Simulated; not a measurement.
# Ni3S2: one cell, many SCF starts

Is Ni3S2 magnetic at this level, in which order, and do all starts find it? Single-point runs from several starts follow. We look at Ni₃S₂: its deposited structure (space group R32), with 5 atoms per cell. Source: COD entry 9007640; the sample's temperature and pressure aren't taken into account.

Method: DFT PBE, PAW, plane waves, scalar-relativistic.

## (1) The system as given

It takes space group R32 (No. 155, trigonal). The conventional cell has a = 5.731 Å, b = 5.731 Å, c = 7.119 Å, α = 90.00°, β = 90.00°, γ = 120.00°. Ni (site symmetry 2) is surrounded by 4 S at 2.25 to 2.29 Å and 4 Ni at 2.50 to 2.53 Å. S (site symmetry 3) has 6 Ni at 2.25 to 2.29 Å as nearest neighbours.

Structure file:

```xyz
5
Lattice="2.8656 1.6544 2.3729 -2.8656 1.6544 2.3729 0.0000 -3.3089 2.3729" Properties=species:S:1:pos:R:3 pbc="T T T"
Ni    0.7310   -1.2661    3.5594
Ni    0.7310    1.2661    3.5594
Ni   -1.4620    0.0000    3.5594
S     0.0000    0.0000    1.7947
S     0.0000    0.0000    5.3242
```

Labels such as S5 number the atoms in the order of the input file.

The first starts: parallel moments, plain SCF; opposed moments +--, plain SCF; no spin polarisation; spin on, no moments given (the program may seed its own), plain SCF. Further starts follow from what these give.

“Plain SCF” means no search for lower states. 

The total moment includes the space between the atomic spheres.

## (2) Parallel moments, plain SCF

input.yaml reads:

```yaml
crystal:
  lattice:
    - [2.86557303, 1.65443936, 2.37294869]
    - [-2.86557303, 1.65443936, 2.37294869]
    - [0.0, -3.30887872, 2.37294869]
  atoms:
    - { symbol: Ni, position: [0.5, 0.2449, 0.7551], spin: 2.0 }
    - { symbol: Ni, position: [0.7551, 0.5, 0.2449], spin: 2.0 }
    - { symbol: Ni, position: [0.2449, 0.7551, 0.5], spin: 2.0 }
    - { symbol: S, position: [0.2521, 0.2521, 0.2521] }
    - { symbol: S, position: [0.7479, 0.7479, 0.7479] }
magnetization:
  spin_polarized: true
hamiltonian:
  xc: pbe
  pseudopotentials: { kind: paw }
basis:
  ecutwfc: 420
kpoints:
  mp_grid: { grid: [6, 6, 6] }
scf:
  occupations: { method: fermi_dirac, width: 0.1 }
  lower_state_search: "off"
output:
  forces: true
  stress: true
```

The program printed, shortened:

```text
[...]
Pseudopotentials: kind: paw
Pseudopotential: Ni, paw, valence charge 18, recommended cutoff 420 eV (normal), Ni.paw
Pseudopotential: S, paw, valence charge 6, recommended cutoff 420 eV (normal), S.paw
Functional definition: PBE
[...]
Crystal: 5 atoms, lattice volume = 67.500 Å³
Basis set: ecut = 420 eV, 1345 PW (Γ), exchange–correlation on 60×60×60 points (8 copies of the dense FFT grid, shifted against one another)
Bands: 44, of which v1, the nominal top of the filled ones, is band 33 counted from 1 (32 counted from 0)
Symmetry: 6 space group operations
Space group: R32 (ITA 155), of the structure as read, at distance tolerance 4.1e-5 Å
Magnetic group: BNS 155.45 (UNI 1275), of the structure as read, at distance tolerance 4.1e-5 Å
k-points: 32 of 216 (time reversal used)
[...]
Starting moments: Σ|m| = 6 μB on 3 of 5 sites
[...]
SCF iter   1: F=—  HF=-19328.768688 eV  |F-HF|=—  |Δ(HF+E_count)|=         —  Δρ=2.82e-1 (↑5.16e-2 ↓2.82e-1)  dr2=3.52e1  dr2_m=1.54e1  M=0.979 μB ∫|m|=1.175 μB  β_m=0.30  ethr=3.10e-3  ⟨swp⟩=6.9  Hψ=11844  notcnv=0  defer=14
[...]
spin=Collinear: Kerker preconditioning applied to the charge; magnetization (m = ρ↑ − ρ↓) channel mixes plain (no charge-response kernel on spin).
[...]
spin-set hold released at iteration 2 (the charge has settled, or the pull on large starting moments outlasts its swing): the magnetisation degrees of freedom join the quasi-Newton model from the next iteration; the mixer history was flushed
[...]
SCF iter  14: F=-19325.184803 eV  HF=-19325.184803 eV  |F-HF|=6.18e-10  |Δ(HF+E_count)|=   1.93e-9  Δρ=1.19e-6 (↑1.19e-6 ↓9.07e-7)  dr2=2.30e-9  dr2_m=4.79e-11  M=0.000 μB ∫|m|=0.000 μB  ethr=4.41e-11  ⟨swp⟩=2.0  Hψ=8133  notcnv=0
WARN: the starting moments were not kept: the SCF closed with an absolute magnetisation of 4.6e-6 μB, where they sum to 6 μB in size (3 sites). That is at most 0.1 of that sum. Measured as dr2_m measures the in/out step, that magnetisation stands 5.0e-12 eV from none, at or under the [...]
SCF converged after 14 iterations
Magnetization: 0.0000 μB (33.0000 up, 33.0000 down)
Absolute magnetization: 0.0000 μB (∫|ρ↑−ρ↓|, with the PAW one-centre terms)
Spin contamination: 0.0000 ħ² per cell (⟨S²⟩ above its minimum at these occupations)
Per-site moments (μB) at R_I (Å): [(3.543907109935564e-7, 0.9294564064075682), (3.543907105777764e-7, 0.9294564064075682), (3.5439071040176167e-7, 0.9294564064075682), (8.517659255984764e-8, 0.9294564064075682), (8.517659244033468e-8, 0.9294564064075682)]
Free energy (F): -19325.184803 eV
[...]
E sigma→0 (E₀):  -19325.148070 eV
Entropy (-TS):   -0.073467 eV (-14.693 meV/atom)
Fermi energy:    13.196584 eV
[...]
--- Forces (eV/Å), atoms counted from 1 ---
  atom   1  Ni    -0.00372475     0.00645145     0.00000000
  atom   2  Ni    -0.00372475    -0.00645145    -0.00000000
  atom   3  Ni     0.00744949     0.00000000     0.00000000
  atom   4  S     -0.00000000    -0.00000000     0.16533909
  atom   5  S     -0.00000000     0.00000000    -0.16533909
[...]
--- Stress (GPa, compression-positive) ---
       -0.373920       0.000000      -0.000000
        0.000000      -0.373920      -0.000000
       -0.000000      -0.000000      -0.632449
  P = ⅓ Tr σ = -0.4601 GPa (-4.601 kbar)
```

Wall time 11 s (2 threads of an x86-64 CPU, shared host); peak memory 0.45 GiB.

Result: non-magnetic, no gap on the k-mesh.

## (3) Opposed moments +--, plain SCF

Changes to input.yaml since step 2:

```diff
@@ -7,4 +7,4 @@
     - { symbol: Ni, position: [0.5, 0.2449, 0.7551], spin: 2.0 }
-    - { symbol: Ni, position: [0.7551, 0.5, 0.2449], spin: 2.0 }
-    - { symbol: Ni, position: [0.2449, 0.7551, 0.5], spin: 2.0 }
+    - { symbol: Ni, position: [0.7551, 0.5, 0.2449], spin: -2.0 }
+    - { symbol: Ni, position: [0.2449, 0.7551, 0.5], spin: -2.0 }
     - { symbol: S, position: [0.2521, 0.2521, 0.2521] }
```

The program printed, shortened:

```text
[... 12 lines as in an earlier run ...]
Symmetry: 2 space group operations
Space group: C2 (ITA 5), of the structure as read, at distance tolerance 4.1e-5 Å
Magnetic group: BNS 5.13 (UNI 20), of the structure as read, at distance tolerance 4.1e-5 Å
k-points: 68 of 216 (time reversal used)
[... 6 lines as in an earlier run ...]
Starting moments: Σ|m| = 6 μB on 3 of 5 sites
[... 2 lines as in an earlier run ...]
SCF iter   1: F=—  HF=-19328.830777 eV  |F-HF|=—  |Δ(HF+E_count)|=         —  Δρ=2.31e-1 (↑2.31e-1 ↓1.64e-1)  dr2=3.48e1  dr2_m=1.49e1  M=-0.269 μB ∫|m|=1.236 μB  β_m=0.30  ethr=3.10e-3  ⟨swp⟩=5.4  Hψ=23171  notcnv=0  defer=232
[...]
[... 1 line as in an earlier run ...]
[...]
[... 1 line as in an earlier run ...]
[...]
SCF iter  17: F=-19325.184803 eV  HF=-19325.184803 eV  |F-HF|=2.07e-10  |Δ(HF+E_count)|=   1.76e-9  Δρ=6.81e-7 (↑3.94e-7 ↓6.81e-7)  dr2=4.45e-10  dr2_m=2.99e-11  M=-0.000 μB ∫|m|=0.000 μB  ethr=2.37e-11  ⟨swp⟩=1.7  Hψ=14662  notcnv=0
WARN: the starting moments were not kept: the SCF closed with an absolute magnetisation of 7.3e-6 μB, where they sum to 6 μB in size (3 sites). That is at most 0.1 of that sum. Measured as dr2_m measures the in/out step, that magnetisation stands 5.2e-11 eV from none, at or under the [...]
SCF converged after 17 iterations
Magnetization: -0.0000 μB (33.0000 up, 33.0000 down)
Absolute magnetization: 0.0000 μB (∫|ρ↑−ρ↓|, with the PAW one-centre terms)
Spin contamination: 0.0000 ħ² per cell (⟨S²⟩ above its minimum at these occupations)
Per-site moments (μB) at R_I (Å): [(-3.789003771693884e-6, 0.9294564064129385), (4.237454995709608e-7, 0.9294564063767301), (4.237454996686227e-7, 0.9294564063767301), (-4.6447375660142634e-8, 0.9294564063767301), (-4.6447375815546214e-8, 0.9294564063767301)]
Free energy (F): -19325.184803 eV
[...]
E sigma→0 (E₀):  -19325.148070 eV
Entropy (-TS):   -0.073467 eV (-14.693 meV/atom)
Fermi energy:    13.196570 eV
[... 27 lines left out: energy terms, forces, stress ...]
```

It took 23 s on 2 threads of an x86-64 CPU, shared host; peak memory 0.58 GiB.

This is the state of step 2 again (non-magnetic), after 17 iterations.

## (4) No spin polarisation

input.yaml reads:

```yaml
crystal:
  lattice:
    - [2.86557303, 1.65443936, 2.37294869]
    - [-2.86557303, 1.65443936, 2.37294869]
    - [0.0, -3.30887872, 2.37294869]
  atoms:
    - { symbol: Ni, position: [0.5, 0.2449, 0.7551] }
    - { symbol: Ni, position: [0.7551, 0.5, 0.2449] }
    - { symbol: Ni, position: [0.2449, 0.7551, 0.5] }
    - { symbol: S, position: [0.2521, 0.2521, 0.2521] }
    - { symbol: S, position: [0.7479, 0.7479, 0.7479] }
hamiltonian:
  xc: pbe
  pseudopotentials: { kind: paw }
basis:
  ecutwfc: 420
kpoints:
  mp_grid: { grid: [6, 6, 6] }
scf:
  occupations: { method: fermi_dirac, width: 0.1 }
  lower_state_search: "off"
output:
  forces: true
  stress: true
```

The program printed, shortened:

```text
[... 11 lines as in an earlier run ...]
Bands: 39, of which v1, the nominal top of the filled ones, is band 33 counted from 1 (32 counted from 0)
[... 8 lines as in an earlier run ...]
[...]
[... 2 lines as in an earlier run ...]
SCF iter   1: F=—  HF=-19325.186542 eV  |F-HF|=—  |Δ(HF+E_count)|=         —  Δρ=5.47e-3  dr2=8.87e-3  ethr=1.77e-3  ⟨swp⟩=5.8  Hψ=4852  notcnv=0
[...]
SCF iter   7: F=-19325.184803 eV  HF=-19325.184803 eV  |F-HF|=8.84e-9  |Δ(HF+E_count)|=   1.48e-7  Δρ=4.84e-6  dr2=6.75e-9  ethr=1.52e-10  ⟨swp⟩=5.0  Hψ=4891  notcnv=0
[...]
SCF converged after 7 iterations
Free energy (F): -19325.184803 eV
[...]
E sigma→0 (E₀):  -19325.148070 eV
Entropy (-TS):   -0.073467 eV (-14.693 meV/atom)
Fermi energy:    13.196570 eV
[... 27 lines left out: energy terms, forces, stress ...]
```

Run time: 2.8 s. Hardware: 2 threads of an x86-64 CPU, shared host; peak memory 0.41 GiB.

Nothing new: the 7 iterations lead to the state found in step 2 (non-magnetic).

## (5) Spin on, no moments given (the program may seed its own), plain SCF

Changes to input.yaml since step 4:

```diff
@@ -24 +24,3 @@
   stress: true
+magnetization:
+  spin_polarized: true
```

The program printed, shortened:

```text
band count auto-derived: 41 (N_el = 66.0; filled up to band 33; 40 by the electrons, moments and atoms)
[... 11 lines as in an earlier run ...]
Bands: 41, of which v1, the nominal top of the filled ones, is band 33 counted from 1 (32 counted from 0)
[... 11 lines as in an earlier run ...]
SCF iter   1: F=—  HF=-19330.444350 eV  |F-HF|=—  |Δ(HF+E_count)|=         —  Δρ=1.20e-1 (↑1.20e-1 ↓1.20e-1)  dr2=3.40e1  dr2_m=0.00e0  M=0.000 μB ∫|m|=0.000 μB  β_m=0.30  ethr=3.10e-3  ⟨swp⟩=5.4  Hψ=4969  notcnv=0  defer=2
[...]
[... 1 line as in an earlier run ...]
[...]
SCF iter  15: F=-19325.184803 eV  HF=-19325.184803 eV  |F-HF|=6.46e-9  |Δ(HF+E_count)|=   3.40e-7  Δρ=4.25e-6 (↑4.25e-6 ↓4.25e-6)  dr2=6.54e-8  dr2_m=0.00e0  M=0.000 μB ∫|m|=0.000 μB  ethr=1.52e-10  ⟨swp⟩=3.0  Hψ=5029  notcnv=0
[...]
SCF converged after 15 iterations
Magnetization: 0.0000 μB (33.0000 up, 33.0000 down)
Absolute magnetization: 0.0000 μB (∫|ρ↑−ρ↓|)
Spin contamination: 0.0000 ħ² per cell (⟨S²⟩ above its minimum at these occupations)
Per-site moments (μB) at R_I (Å): [(0.0, 0.9294564064075682), (0.0, 0.9294564064075682), (0.0, 0.9294564064075682), (0.0, 0.9294564064075682), (0.0, 0.9294564064075682)]
Free energy (F): -19325.184803 eV
[...]
E sigma→0 (E₀):  -19325.148070 eV
Entropy (-TS):   -0.073467 eV (-14.693 meV/atom)
Fermi energy:    13.196548 eV
[... 27 lines left out: energy terms, forces, stress ...]
```

It took 6.4 s on 2 threads of an x86-64 CPU, shared host; peak memory 0.44 GiB.

Nothing new: the 15 iterations lead to the state found in step 2 (non-magnetic).

## (6) Parallel moments scaled by 1.5, plain SCF

input.yaml reads:

```yaml
crystal:
  lattice:
    - [2.86557303, 1.65443936, 2.37294869]
    - [-2.86557303, 1.65443936, 2.37294869]
    - [0.0, -3.30887872, 2.37294869]
  atoms:
    - { symbol: Ni, position: [0.5, 0.2449, 0.7551], spin: 3.0 }
    - { symbol: Ni, position: [0.7551, 0.5, 0.2449], spin: 3.0 }
    - { symbol: Ni, position: [0.2449, 0.7551, 0.5], spin: 3.0 }
    - { symbol: S, position: [0.2521, 0.2521, 0.2521] }
    - { symbol: S, position: [0.7479, 0.7479, 0.7479] }
magnetization:
  spin_polarized: true
hamiltonian:
  xc: pbe
  pseudopotentials: { kind: paw }
basis:
  ecutwfc: 420
kpoints:
  mp_grid: { grid: [6, 6, 6] }
scf:
  occupations: { method: fermi_dirac, width: 0.1 }
  lower_state_search: "off"
output:
  forces: true
  stress: true
```

The program printed, shortened:

```text
[... 11 lines as in an earlier run ...]
Bands: 45, of which v1, the nominal top of the filled ones, is band 33 counted from 1 (32 counted from 0)
[... 10 lines as in an earlier run ...]
Starting moments: Σ|m| = 9 μB on 3 of 5 sites
[... 2 lines as in an earlier run ...]
SCF iter   1: F=—  HF=-19325.885227 eV  |F-HF|=—  |Δ(HF+E_count)|=         —  Δρ=3.44e-1 (↑1.17e-1 ↓3.44e-1)  dr2=3.12e1  dr2_m=3.17e1  M=1.622 μB ∫|m|=1.800 μB  β_m=0.30  ethr=3.10e-3  ⟨swp⟩=7.4  Hψ=12324  notcnv=0
[...]
[... 1 line as in an earlier run ...]
[...]
spin-set hold released at iteration 7 (site moments contracting): the magnetisation degrees of freedom join the quasi-Newton model from the next iteration; the mixer history was flushed
[...]
SCF iter  18: F=-19325.184803 eV  HF=-19325.184803 eV  |F-HF|=1.82e-11  |Δ(HF+E_count)|=   1.20e-9  Δρ=3.41e-7 (↑2.15e-7 ↓3.41e-7)  dr2=1.13e-10  dr2_m=1.92e-11  M=0.000 μB ∫|m|=0.000 μB  ethr=1.60e-11  ⟨swp⟩=2.0  Hψ=7701  notcnv=0
WARN: the starting moments were not kept: the SCF closed with an absolute magnetisation of 4.1e-6 μB, where they sum to 9 μB in size (3 sites). That is at most 0.1 of that sum. Measured as dr2_m measures the in/out step, that magnetisation stands 5.7e-12 eV from none, at or under the [...]
SCF converged after 18 iterations
Magnetization: 0.0000 μB (33.0000 up, 33.0000 down)
Absolute magnetization: 0.0000 μB (∫|ρ↑−ρ↓|, with the PAW one-centre terms)
Spin contamination: 0.0000 ħ² per cell (⟨S²⟩ above its minimum at these occupations)
Per-site moments (μB) at R_I (Å): [(5.613159869366141e-7, 0.9294564064075682), (5.613159864131312e-7, 0.9294564064075682), (5.613159867116362e-7, 0.9294564064075682), (-2.0098846150693186e-7, 0.9294564064075682), (-2.0098846169987622e-7, 0.9294564064075682)]
Free energy (F): -19325.184803 eV
[...]
E sigma→0 (E₀):  -19325.148070 eV
Entropy (-TS):   -0.073467 eV (-14.693 meV/atom)
Fermi energy:    13.196564 eV
[... 27 lines left out: energy terms, forces, stress ...]
```

It took 11 s on 2 threads of an x86-64 CPU, shared host; peak memory 0.46 GiB.

The run ends in the same state as step 2 (non-magnetic); it took 18 iterations.

## (7) Comparing the starts

```csv
step,iterations,state,moments of Ni1 Ni2 Ni3 (μB),total (μB),gap (eV),pressure (GPa),above lowest (meV/atom)
2,14,1,0.00 0.00 0.00,0.00,none,-0.5,0.0
3,17,1,0.00 0.00 0.00,0.00,none,-0.5,0.0
4,7,1,0.00 0.00 0.00,0.00,none,-0.5,0.0
5,15,1,0.00 0.00 0.00,0.00,none,-0.5,0.0
6,18,1,0.00 0.00 0.00,0.00,none,-0.5,0.0
```

States are numbered from the lowest. Starts by step: 2 parallel moments, plain SCF; 3 opposed moments +--, plain SCF; 4 no spin polarisation; 5 spin on, no moments given (the program may seed its own), plain SCF; 6 parallel moments scaled by 1.5, plain SCF.

The 5 runs of this session took 53 s in all, from 2.8 s to 23 s each.

Decimal logarithm of the largest residual (eV) by iteration, counted through all cycles of a run:

```csv
iteration,step 2,step 3,step 4,step 5,step 6
1,1.5,1.5,-2.1,1.5,1.5
2,1.0,1.0,-2.8,0.2,1.0
3,0.8,0.8,-3.0,0.2,0.9
4,1.0,1.4,-4.9,0.9,0.5
5,-0.3,0.2,-4.8,0.3,0.5
6,-1.7,-0.8,-6.3,0.1,0.3
7,-2.0,-1.1,-8.2,0.4,0.2
9,-4.2,-2.5,-,-2.2,-0.6
10,-5.3,-2.4,-,-2.4,-2.2
12,-7.4,-5.2,-,-3.7,-3.5
13,-7.5,-5.5,-,-4.7,-4.4
15,-,-7.3,-,-7.2,-6.7
16,-,-7.8,-,-,-7.3
18,-,-,-,-,-9.9
```

## (8) Outcome

```
         quantity                    value
  distinct states  1 from 5 converged runs
     lowest state             non-magnetic
     total moment         0.00 μB per cell
gap on the k-mesh                     none
         pressure                 -0.5 GPa
    largest force               0.165 eV/Å
```

In words: The 5 converged runs end in 1 distinct state. Spin polarisation gains nothing here: every starting moment dies out. The search isn't exhaustive: larger magnetic cells and non-collinear orders weren't tried.
